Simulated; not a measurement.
Runs of the program on Cr3As. It takes space group I4/mmm (No. 139, tetragonal). Conventional cell: a = 3.471 Å, b = 3.471 Å, c = 8.181 Å, α = 90.00°, β = 90.00°, γ = 90.00°. Around As (site symmetry 4/mmm) lie 12 Cr at 2.45 to 2.68 Å. Cr (site symmetry 4/mmm) has 4 As at 2.45 Å and 8 Cr at 2.68 Å as nearest neighbours. Around Cr (site symmetry -4m2) lie 8 Cr at 2.45 to 2.68 Å and 4 As at 2.68 Å. The cell comes from a database or a generator and needn't be the stable form of this composition.

| cell | pressure (GPa) | moment (μB) |
| --- | --- | --- |
| relaxed | 0.0 | (a) |
| relaxed to 20 GPa | 20.0 | 0.56 |
| relaxed to 5 GPa | 5.0 | 0.72 |
| relaxed to 10 GPa | 10.0 | 0.68 |

Alike in all rows: task relaxation of cell and atoms; level PBEsol; potentials or basis all-electron LAPW, scalar-relativistic; spin collinear, ferromagnetic start; k mesh 11 × 11 × 11; smearing fermi-dirac 0.05 eV; basis error allowed 0.002 eV/atom.

Q: Fill in the values left out.

A: (a) 0.76.

Caveats: the starting moments weren't kept.

Cost: 4 timed runs behind this (PBEsol cell relaxation; inputs of 4 atoms) took 6.7 to 7.9 min of wall time each, on 4 threads of Intel Xeon at 2.5 GHz (Skylake/Cascade Lake). The hosts were shared with other jobs. The program was a development build.
